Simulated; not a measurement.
Relax this structure to zero stress and force, keeping its symmetry:

```cif
data_structure
_symmetry_space_group_name_H-M 'P6/mmm'
_symmetry_Int_Tables_number 191
_cell_length_a 5.7087
_cell_length_b 5.7087
_cell_length_c 3.3938
_cell_angle_alpha 90.000
_cell_angle_beta 90.000
_cell_angle_gamma 120.000
_cell_volume 95.78
loop_
_atom_site_label
_atom_site_type_symbol
_atom_site_symmetry_multiplicity
_atom_site_Wyckoff_symbol
_atom_site_fract_x
_atom_site_fract_y
_atom_site_fract_z
_atom_site_occupancy
Tl1 Tl 1 a 0.00000 0.00000 0.00000 1
Bi1 Bi 2 d 0.66667 0.33333 0.50000 1
```

All numbers below come from DFT PBE, scalar-relativistic, plane waves, PAW.

Plane waves to 420 eV, a k mesh through Γ of 9×9×12 on the computed 3-atom cell and Gaussian smearing (0.10 eV); no spin polarisation.

Question: What does it relax to?

Answer: The volume rises by 0.65 Å³/atom to 32.58 Å³/atom, and the energy falls by 2.1 meV/atom. Final structure:
```yaml
crystal:
  lattice:
    - [5.76528, 0.00000, 0.00000]
    - [-2.88264, 4.99288, 0.00000]
    - [0.00000, 0.00000, 3.39547]
  atoms:
    - { symbol: Tl, position: [0.00000, 0.00000, 0.00000] }
    - { symbol: Bi, position: [0.66667, 0.33333, 0.50000] }
    - { symbol: Bi, position: [0.33333, 0.66667, 0.50000] }
```

Spin–orbit coupling is left out, which can shift energies with elements as heavy as these.

Time and hardware: a run of the PBE cell relaxation behind this (3 atoms in its input) took 27 s of wall time on 2 threads of Arm Neoverse V2. The command was `dft run input.yaml --threads 2 --pin off --max-ram 5120MiB --backend cpu --events-out ev --progress --plain --runs-dir out`. The host was shared with other jobs. The program was a development build.
